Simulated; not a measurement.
# Notes on Pa

```
CELL_PARAMETERS angstrom
-1.95607 1.95607 1.61370
1.95607 -1.95607 1.61370
1.95607 1.95607 -1.61370
ATOMIC_POSITIONS crystal
Pa 0.00000 0.00000 0.00000
```

Level: PBE, no spin polarisation; 420 eV; 13×13×13 Γ-centred mesh; fermi-dirac occupations (width 0.1 eV); the program, fixed geometry.

(1) What does the stress say?

(2) What do density and ELF say about some of the short contacts?

(3) Metal or insulator?

Origin: a database entry at a rescaled volume. Caveats: many states at the Fermi level without spin polarisation, so a magnetic state may lie lower.

Answers

(1) The pressure is 0.4 GPa (compression positive), so with the atoms held at these fractions the cell is close to zero pressure. The principal stresses -1.4, 1.3, 1.3 GPa differ, so its shape would change too.

(2) Pa–Pa at 3.20 Å: least valence density 0.25 e/Å³ and ELF 0.16 there. These are pseudo-fields; inside the PAW spheres they differ from the all-electron ones.

(3) It is a metal, with about 2.5 states/eV a cell as the mean within 0.25 eV of the Fermi level, mostly Pa f (70 %) and Pa d (23 %).

Time and hardware: the run behind this took 9.2 s of wall time on one thread (processor not recorded). The program was a development build.
